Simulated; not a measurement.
How far is PAW off for YMg?

```yaml
crystal:
  lattice:
    - [3.79700, 0.00000, 0.00000]
    - [0.00000, 3.79700, 0.00000]
    - [0.00000, 0.00000, 3.79700]
  atoms:
    - { symbol: Y, position: [0.50000, 0.50000, 0.50000] }
    - { symbol: Mg, position: [0.00000, 0.00000, 0.00000] }
```

Atom numbers follow the list: Y1, Mg2.

The cell comes from COD entry 1539461, which wasn't checked; take it as a given geometry.

Spin polarisation is left out, and whether a magnetic state lies lower isn't shown here.

All numbers are computed: DFT, r2SCAN, PAW with the program's default frozen-core files, scalar-relativistic; DFT, r2SCAN, all-electron LAPW, scalar-relativistic.

For PAW: a Γ-centred 9×9×9 k mesh, Fermi–Dirac smearing of 0.05 eV, cutoff 500 eV, no spin polarisation; the PAW files were made with PBE, and the program remakes their frozen cores for this functional. LAPW targets a basis error of 0.25 meV/atom. The runs share mesh, smearing and spin set-up. Plane-wave (PAW) pressures include the program's estimate of the Pulay term.

Stress and pressure are positive in compression.

Levels count from the Fermi level.

PAW results:

| quantity | PAW |
| --- | --- |
| pressure (GPa) | 0.63 |
| highest filled level at X (eV) | -2.981 |
| lowest empty level at X (eV) | 0.664 |
| highest filled level at R (eV) | -1.289 |
| lowest empty level at R (eV) | 2.296 |

Q: What does all-electron LAPW give for the same quantities?

A: 
```csv
quantity,LAPW
pressure (GPa),0.63
highest filled level at X (eV),-2.984
lowest empty level at X (eV),0.665
highest filled level at R (eV),-1.289
lowest empty level at R (eV),2.293
```

Of two timed runs behind this (inputs of 2 atoms), the shorter took 4.1 s of wall time and the longer 6.8 s, on one thread (processor not recorded). The program was a development build.
